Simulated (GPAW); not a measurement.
Crystal: C.

```
C
1.0
     2.52210    0.00000    0.00000
    -1.26105    2.18420    0.00000
     0.00000    0.00000    8.23710
C
8
Direct
  0.66667 0.33333 0.84375
  0.33333 0.66667 0.34375
  0.66667 0.33333 0.65625
  0.33333 0.66667 0.15625
  0.00000 0.00000 0.90625
  0.00000 0.00000 0.40625
  0.00000 0.00000 0.59375
  0.00000 0.00000 0.09375
```

This is a hexagonal form of diamond, not graphite.

```yaml
Program: GPAW 26.7.0
Task: relaxation of cell and atoms
Functional: MS2
Potentials_or_basis: GPAW PAW data sets (gpaw-data 1.2.1)
Cutoff: 800 eV
Basis: pw
k_mesh: 7 × 7 × 2
Occupations: fermi-dirac, width 0.05 eV
Spin: no spin polarisation
```

At the start: pressure -6.1 GPa; volume 5.67 Å³/atom.

Problem. Where does the relaxation end?

Solution. Over 7 steps the energy falls by 3.4 meV/atom and the volume is 5.59 Å³/atom (-1.4 %); space group P6_3/mmc (No. 194, to 0.05 Å).

Step by step:
| step | energy change (eV) | largest force (eV/Å) | pressure (GPa) | volume (Å³) |
| --- | --- | --- | --- | --- |
| 1 | 0.0000 | 0.3274 | -6.11 | 45.38 |
| 2 | -0.0109 | 0.0855 | -5.63 | 45.32 |
| 3 | -0.0159 | 0.0773 | -4.69 | 45.23 |
| 4 | -0.0203 | 0.1567 | -3.34 | 45.10 |
| 5 | -0.0254 | 0.1608 | -0.91 | 44.86 |
| 6 | -0.0268 | 0.0700 | 0.18 | 44.75 |
| 7 | -0.0271 | 0.0086 | 0.24 | 44.74 |

Final structure:
```
C
1.0
     2.50251    0.00000    0.00000
    -1.25125    2.16724    0.00000
     0.00000    0.00000    8.24966
C
8
Direct
  0.66667 0.33333 0.84447
  0.33333 0.66667 0.34447
  0.66667 0.33333 0.65553
  0.33333 0.66667 0.15553
  0.00000 0.00000 0.90702
  0.00000 0.00000 0.40702
  0.00000 0.00000 0.59298
  0.00000 0.00000 0.09298
```

Caveat: the k mesh is coarse; the real-space grid changes only in steps as the cell moves; the PAW data sets were made with another functional, which shifts forces and pressure a little.

Timing: the MS2 cell relaxation behind this (8 atoms in its input) took 8.3 min of wall time on one thread of Intel Xeon Platinum 8488C (Sapphire Rapids). The host was shared, so the time is rough.
